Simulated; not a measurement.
The guess for ZrN was made by a generator: species swapped into a database cell of WC (P-6m2, No. 187), with Zr on the W sites and N on the C sites. Its size is a rough estimate.

```yaml
crystal:
  lattice:
    - [2.96683, 0.00000, 0.00000]
    - [-1.48342, 2.56935, 0.00000]
    - [0.00000, 0.00000, 2.88835]
  atoms:
    - { symbol: Zr, position: [0.00000, 0.00000, 0.00000] }
    - { symbol: N, position: [0.66667, 0.33333, 0.50000] }
```

Method: DFT PBE, scalar-relativistic, plane waves, PAW. Cutoff 420 eV, Gaussian smearing, Γ-centred meshes. Cell and atoms relax first on a coarse mesh and then on a finer one. In between, the cell is made exact in the group found at 0.06 Å. In metals the finer mesh still leaves noise of several meV/atom or more. The steps can't lower the symmetry of their start. No spin polarisation in the relaxation; trial moments died out in a coarse test.

A guess keeps its type if space group and coordination stay and the shape of the cell changes little (axis ratios within about 15 %, angles within 6°); the volume may change.

Question: Does this structure survive the relaxation?

Answer: It keeps its type. The symmetry stays P-6m2 (No. 187). The end has the tungsten carbide type. The volume per atom grows by 12.9 %, from 11.0 to 12.4 Å³. The shortest distance goes from 2.24 Å (Zr–N) to 2.33 Å (Zr–N). The ratio c/a of the conventional cell changes by a factor of 0.96. Counting neighbours within 15 % of an atom's shortest distance, the start has N 6, Zr 6 and the end N 6, Zr 6.

The zero of energy is the elements' standard structures at the same level (N₂ as a molecule); no fitted shifts are applied.

Question: At what energy does it end?

Answer: −1.34 eV/atom.

The last run used a 24×24×20 mesh (in the run's order of axes) for its 2-atom cell and Gaussian smearing of 0.10 eV. A structure relaxed within its symmetry needn't be a true minimum. Another cell of ZrN relaxed alike, in Fm-3m (a cell as deposited in COD), lies 0.39 eV/atom lower, so this cell isn't the stable form at this level.

Wall-clock times with 2 atoms in the input, where recorded: PBE single point (2 runs), 1.6 to 5.5 s each; PBE cell relaxation (3 runs), 9.6 s to 2.2 min each. They ran on one thread of AMD EPYC 7R43 (Zen 3). Launch command: `dft run input.yaml --threads 1 --pin off --max-ram 2560MiB --backend cpu --events-out ev --progress --plain --runs-dir out`. The times give a sense of scale, and aren't a controlled comparison. The hosts were shared with other jobs. The program was a development build.
